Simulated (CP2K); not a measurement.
**AlNi3 under changes of volume**

One of the cells (10.932 Å³/atom); the others are scaled copies at fixed shape and fractional positions:

```
Ni Al
1.0
     3.52305    0.00000    0.00000
     0.00000    3.52305    0.00000
     0.00000    0.00000    3.52305
Ni Al
3 1
Direct
  0.50000 0.50000 0.00000
  0.50000 0.00000 0.50000
  0.00000 0.50000 0.50000
  0.00000 0.00000 0.00000
```

The cell is a database's computed one.

* Program: CP2K 2026.2
* Functional: PBEsol
* Potentials or basis: GTH_POTENTIALS Ni GTH-PBE-q18; POTENTIAL_UZH Al GTH-PBE-q3; TZVP-MOLOPT-SR-GTH, TZVP-MOLOPT-PBE-GTH basis
* Density cutoff: 8163 eV
* k mesh: 8 × 8 × 8
* Occupations: fermi-dirac, width 0.05 eV
* Spin: collinear spin, ferromagnetic start
* Starting moments: [1.0, 1.0, 1.0, 0.0] μB

```tsv
volume (Å³/atom)	energy over the lowest point (meV/atom)	pressure (GPa)	moment (μB per cell)
10.276	29.81	14.9	0.69
10.495	13.19	9.5	0.71
10.713	3.49	4.8	0.73
10.932	0.00	0.5	0.74
11.151	2.06	-3.4	0.76
11.369	?	?	?
11.588	20.57	-9.9	0.77
```

What does the run at 11.369 Å³/atom give?

Energy over the lowest point 9.09 meV/atom; pressure -6.8 GPa; moment 0.77 μB per cell.

Worked out: A Birch-Murnaghan fit of order 3 (a polynomial in V^(-2/3)) to the other rows has its minimum at 10.96 Å³/atom with B0 = V·E''(V) = 201 GPa and B' = 4.5. It gives 9.07 meV/atom at 11.369 Å³/atom, against the run's 9.09, and -dE/dV = -6.8 GPa, against -6.8. A parabola through the other rows of the moment, of slope 0.0338 μB per Å³/atom there, gives 0.76 μB, against the run's 0.77.

Energies are extrapolated to zero smearing.

Caveats: the potentials were made for another functional, which shifts forces and pressure; the basis of atomic orbitals isn't converged, which shifts pressures, moduli and gaps.

Cost: 7 timed runs behind this (PBEsol single point; inputs of 4 atoms) took 1.9 to 3.8 min of wall time each (median 2.1 min), on 3 MPI ranks of Arm Neoverse V1. Launch command: `OMP_NUM_THREADS=1 mpirun -n 3 cp2k.psmp -i alni3_eos.inp -o alni3_eos.out`. The hosts were shared with other jobs.
